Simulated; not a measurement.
**ZrB: vacancy hop by nudged elastic band**

Launch command:

```bash
dft run input.yaml --threads 4 --pin off --max-ram 8192MiB --backend cpu --events-out ev --progress --plain --runs-dir out
```

input.yaml:

```yaml
crystal:
  lattice:
    - [0.0, 4.691094, 4.691094]
    - [4.691094, 0.0, 4.691094]
    - [4.691094, 4.691094, 0.0]
  atoms:
    - { symbol: Zr, position: [-0.00077601, 0.00497251, -0.00187824] }
    - { symbol: B, position: [0.24741808, 0.24837049, 0.25626452] }
    - { symbol: Zr, position: [-0.00822592, 0.00263618, 0.5001962] }
    - { symbol: B, position: [0.25172292, 0.25018796, 0.74546468] }
    - { symbol: Zr, position: [-0.00494275, 0.50235833, -0.00595466] }
    - { symbol: B, position: [0.2546928, 0.75179637, 0.24172844] }
    - { symbol: Zr, position: [-0.00329194, 0.50148597, 0.50254985] }
    - { symbol: B, position: [0.24667278, 0.74595831, 0.74939257] }
    - { symbol: Zr, position: [0.49866587, 0.00050805, 0.00354748] }
    - { symbol: Zr, position: [0.50163519, -0.00308047, 0.50286333] }
    - { symbol: B, position: [0.75119805, 0.24926235, 0.74817754] }
    - { symbol: Zr, position: [0.49959581, 0.49824141, 0.00013795] }
    - { symbol: B, position: [0.74964537, 0.74579228, 0.25833131] }
    - { symbol: Zr, position: [0.50033446, 0.50233975, 0.50016609] }
    - { symbol: B, position: [0.74952184, 0.74699867, 0.74853564] }
kpoints:
  mp_grid: { grid: [3, 3, 3] }
magnetization:
  spin_polarized: false
scf:
  occupations: { method: gaussian, width: 0.1 }
hamiltonian:
  pseudopotentials: { kind: paw }
  xc: pbe
basis:
  ecutwfc: 420
neb:
  images: 3
  relax_end_points: true
  climbing: true
  f_tol: 0.1
  max_iterations: 40
  order_check: false
  final_atoms:
    - { symbol: Zr, position: [-0.00077601, 0.00497251, -0.00187824] }
    - { symbol: B, position: [0.24741808, 0.24837049, 0.25626452] }
    - { symbol: Zr, position: [-0.00822592, 0.00263618, 0.5001962] }
    - { symbol: B, position: [0.74958831, 0.25007908, 0.24901873] }
    - { symbol: Zr, position: [-0.00494275, 0.50235833, -0.00595466] }
    - { symbol: B, position: [0.2546928, 0.75179637, 0.24172844] }
    - { symbol: Zr, position: [-0.00329194, 0.50148597, 0.50254985] }
    - { symbol: B, position: [0.24667278, 0.74595831, 0.74939257] }
    - { symbol: Zr, position: [0.49866587, 0.00050805, 0.00354748] }
    - { symbol: Zr, position: [0.50163519, -0.00308047, 0.50286333] }
    - { symbol: B, position: [0.75119805, 0.24926235, 0.74817754] }
    - { symbol: Zr, position: [0.49959581, 0.49824141, 0.00013795] }
    - { symbol: B, position: [0.74964537, 0.74579228, 0.25833131] }
    - { symbol: Zr, position: [0.50033446, 0.50233975, 0.50016609] }
    - { symbol: B, position: [0.74952184, 0.74699867, 0.74853564] }
```

Origin of the cell: a database entry, scaled a little.

The cell is 2×2×2 cells of ZrB with one B taken out; atom 4 (B) hops into the empty site, 3.30 Å away before the end points are relaxed. All atoms were shaken by about 0.02 Å first.

Output (shortened):

```
Warning: neb: disabling space-group detection — the band's intermediate images generally break the endpoint symmetry, so no spatial operation reduces the k-mesh or symmetrises the density, ex […]
Pseudopotentials: kind: paw
Pseudopotential: Zr, paw, valence charge 12, recommended cutoff 420 eV (normal), Zr.paw
Pseudopotential: B, paw, valence charge 3, recommended cutoff 420 eV (normal), B.paw
Functional definition: PBE
  exchange = pbe_x(kappa = kappa, mu = beta*pi^2/3)
  correlation = pbe_c(beta = beta)
parallel-image band execution: 3 concurrent image workers
NEB image 0
Crystal: 15 atoms, lattice volume = 206.468 Å³
Basis set: ecut = 420 eV, 4015 PW (Γ), exchange–correlation on 90×90×90 points (8 copies of the dense FFT grid, shifted against one another)
Bands: 74, of which v1, the nominal top of the filled ones, is band 59 counted from 1 (58 counted from 0)
[… 6 lines left out …]
Initial density: superposition of atomic densities (neutral atoms: chi_scale 0, normalization atom), corrected by the library's trained network
Functional: x = pbe(κ = 0.804, μ = 0.219515), c = pbe(β = 0.066725)
SCF iter   1: F=—  HF=-34566.173876 eV  Δρ=6.58e-3  dr2=3.21e-1  defer=8
SCF iter   2: F=—  HF=-34566.128548 eV  Δρ=2.80e-3  dr2=4.11e-2  defer=17
SCF iter   3: F=—  HF=-34566.121775 eV  Δρ=1.10e-3  dr2=5.67e-3  defer=17
SCF iter   4: F=—  HF=-34566.120976 eV  Δρ=3.07e-4  dr2=2.87e-4  defer=17
SCF iter   5: F=—  HF=-34566.120917 eV  Δρ=7.38e-5  dr2=1.60e-5  defer=17
SCF iter   6: F=—  HF=-34566.120680 eV  Δρ=1.62e-5  dr2=8.05e-7  defer=17
SCF iter   7: F=-34566.120680 eV  HF=-34566.120680 eV  Δρ=4.43e-6  dr2=9.39e-8
NEB iter   1: max|band force component| = 1.078e1 eV/Å  barrier→ = 8.7421 eV  barrier← = 8.7421 eV  Δτ_max = 0.1966 Å  (43 SCF iters)
NEB iter   2: max|band force component| = 4.736e0 eV/Å  barrier→ = 4.5353 eV  barrier← = 4.5353 eV  Δτ_max = 0.1839 Å  (24 SCF iters)
NEB iter   3: max|band force component| = 1.246e0 eV/Å  barrier→ = 3.1604 eV  barrier← = 3.1604 eV  Δτ_max = 0.0735 Å  (23 SCF iters)
NEB iter   4: max|band force component| = 2.418e-1 eV/Å  barrier→ = 2.8693 eV  barrier← = 2.8693 eV  CI = image 2  Δτ_max = 0.0246 Å  (18 SCF iters)
NEB iter   5: max|band force component| = 7.737e-2 eV/Å  barrier→ = 2.8464 eV  barrier← = 2.8464 eV  CI = image 2  Δτ_max = 0.0161 Å  (16 SCF iters)
NEB iter   6: max|band force component| = 5.199e-2 eV/Å  barrier→ = 2.8421 eV  barrier← = 2.8421 eV  CI = image 2  Δτ_max = 0.0000 Å  (6 SCF iters)
--- NEB band (5 images, 6 band iterations, 130 SCF iterations, 40 more in tests of the images' electronic states and relaxations of end points) ---
  forward barrier  = 2.842122 eV
  backward barrier = 2.842076 eV
  lagrangian_above_aufbau_ev (what the smearing adds, to first order; not taken off the barriers): saddle image -0.019132 eV, end points -0.053704 and -0.053862 eV
  climbing image's point = of an order that was not read
  energies are F+E_penalty+E_count in eV, relative to image 0
  image     s (Å)  Δ vs image 0  max|band force component| (eV/Å)
      0    0.0000      0.000000                                 —
      1    0.9198      1.485510                          5.199e-2
  *   2    1.8410      2.842122                          1.484e-2
      3    2.7611      1.487822                          5.196e-2
      4    3.6809      0.000046                                 —
```

The converged band:

```tsv
image	path over all atoms (Å)	ΔF (eV)	B x	y	z (Å)
0	0.00	0.000	4.69	4.69	2.34
1	0.92	1.486	4.14	4.69	2.89
2	1.84	2.842	3.52	4.69	3.51
3	2.76	1.488	2.89	4.69	4.14
4	3.68	0.000	2.35	4.69	4.68
```

Relaxed start, forces in eV/Å:

```xyz
15
Lattice="0.000 4.691 4.691 4.691 0.000 4.691 4.691 4.691 0.000" Properties=species:S:1:pos:R:3:forces:R:3 pbc="T T T" image=0
Zr   -0.003   -0.005   -0.006    0.000    0.001    0.000
B     2.345    2.340    2.340   -0.001    0.000   -0.001
Zr    2.345    2.343   -0.006    0.000    0.002    0.001
B     4.690    4.686    2.340    0.000    0.000    0.000
Zr    2.345   -0.005    2.342    0.000    0.000    0.001
B     4.690    2.340    4.685    0.000    0.001    0.000
Zr    4.690    2.340    2.340    0.000    0.000    0.000
B     7.036    4.686    4.685    0.000    0.000   -0.001
Zr   -0.001    2.340    2.340    0.000    0.000    0.000
Zr    2.345    4.686    2.337    0.000    0.000    0.000
B     4.690    7.031    4.685    0.000    0.000    0.000
Zr    2.345    2.338    4.685    0.001   -0.002   -0.001
B     4.690    4.686    7.031    0.000    0.000    0.000
Zr    4.693    4.686    4.685    0.001    0.000    0.000
B     7.036    7.031    7.031   -0.001    0.000    0.000
```

Highest image (2), forces in eV/Å:

```xyz
15
Lattice="0.000 4.691 4.691 4.691 0.000 4.691 4.691 4.691 0.000" Properties=species:S:1:pos:R:3:forces:R:3 pbc="T T T" image=2
Zr    0.037   -0.005    0.032    0.005    0.000   -0.005
B     2.253    2.313    2.247    0.000    0.003   -0.001
Zr    2.419    2.227   -0.079   -0.001   -0.014    0.001
B     3.518    4.686    3.512    0.000    0.000    0.000
Zr    2.308   -0.005    2.302    0.005    0.000   -0.005
B     4.783    2.313    4.777    0.001    0.003    0.000
Zr    4.618    2.455    2.413   -0.002    0.007    0.002
B     7.208    4.686    4.514    0.005    0.000   -0.005
Zr   -0.073    2.227    2.413   -0.002   -0.007    0.002
Zr    2.059    4.686    2.053    0.005    0.000    0.012
B     4.783    7.059    4.777    0.001   -0.003    0.000
Zr    2.419    2.454    4.612   -0.001    0.015    0.001
B     4.519    4.686    7.202   -0.003    0.000    0.003
Zr    4.978    4.686    4.972   -0.012    0.000   -0.005
B     6.944    7.059    6.938    0.000   -0.003   -0.001
```

Relaxed end, forces in eV/Å:

```xyz
15
Lattice="0.000 4.691 4.691 4.691 0.000 4.691 4.691 4.691 0.000" Properties=species:S:1:pos:R:3:forces:R:3 pbc="T T T" image=4
Zr    0.000   -0.005   -0.009   -0.002    0.002    0.010
B     2.346    2.341    2.339   -0.002    0.003    0.001
Zr    2.346    2.341   -0.007   -0.001    0.001   -0.001
B     2.346    4.686    4.684    0.001   -0.001    0.002
Zr    2.349   -0.005    2.339   -0.011    0.002    0.000
B     4.691    2.340    4.686    0.004    0.002   -0.006
Zr    4.692    2.337    2.340   -0.002    0.015    0.000
B     7.037    4.686    4.684    0.001    0.002    0.004
Zr    0.000    2.345    2.340    0.000   -0.016    0.002
Zr    2.343    4.686    2.339    0.013    0.000    0.000
B     4.691    7.032    4.686    0.002    0.001   -0.004
Zr    2.346    2.341    4.684   -0.001   -0.001    0.004
B     4.692    4.687    7.030   -0.002   -0.007    0.001
Zr    4.691    4.686    4.688    0.000    0.000   -0.014
B     7.037    7.032    7.030    0.001   -0.003    0.001
```

Barrier of this path: 2.84 eV forwards, 2.84 eV backwards, after 6 band iterations.

Caveats: no moments, though an odd count or open d shells may carry them; the k mesh is coarse if the cell is a metal; a small cell with a neutral vacancy and no spin, whose shape can make like sites unlike; the cell is held at a rescaled volume, and strain moves barriers; the hop was drawn among near neighbours and need not be the easiest path; few images and a loose tolerance, and neither the top nor the ends were tested for their order.

Time: 3 min on 4 threads of Arm Neoverse V1 (shared host), peak memory 1.3 GiB, from the program's own first density.
